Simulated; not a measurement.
The elements of this relaxed crystal are hidden behind letters.

```
lattice vectors (Å)
   0.0000    3.3626    3.3626
   3.3626    0.0000    3.3626
   3.3626    3.3626    0.0000
fractional positions
X 0.5000 0.5000 0.5000
X 0.7500 0.7500 0.7500
Z 0.1250 0.1250 0.1250
Z 0.6250 0.1250 0.1250
Z 0.1250 0.1250 0.6250
Z 0.1250 0.6250 0.1250
```

The calculation used DFT PBE, scalar-relativistic, plane waves, PAW. Cutoff 420 eV, Γ-centred 10×10×10 mesh (6-atom cell), Gaussian smearing of 0.10 eV, collinear spin.

* Space group: Fd-3m (No. 227)
* Conventional cell: a = 6.725 Å
* Volume per atom: 12.67 Å³
* Density: 13.05 g/cm³
* Formation energy: −0.23 eV/atom
* Gap on the 10×10×10 mesh of the 6-atom cell: 0 eV (a metal)
* Net moment per atom: 0.22 μB

Energies are uncorrected and count from the elements' standard states at the same level.

Task: X is a d-block element of period 6 and Z is a d-block element of period 4. Which elements are they?

Result: X = Ta, Z = Co, so the formula is TaCo2, here in the cubic Laves (C15) type. Density times volume gives a mean mass of 13.05 × 12.67/1.6605 = 99.6 u per atom, and this set has 99.6 u. Ta has 12 Co at 2.79 Å and 4 Ta at 2.91 Å; around Co lie 6 Co at 2.38 Å and 6 Ta at 2.79 Å. Other sets within the hints have nearly the same mass, so mass alone doesn't settle it; this one was computed.

Spin–orbit coupling, which can matter for Ta, is left out. Another magnetic order may lie lower. Symmetry constrained the relaxation, so the result can be a saddle point.

Wall-clock times with 6 atoms in the input, where recorded: PBE single point, 5.3 s; PBE cell relaxation, 72 s. They ran on one thread of Intel Xeon 6975P-C (Granite Rapids). Launch command: `dft run input.yaml --threads 1 --pin off --max-ram 2560MiB --backend cpu --events-out ev --progress --plain --runs-dir out`. This isn't a like-for-like benchmark. The hosts were shared, so the times are rough. The program was a development build.
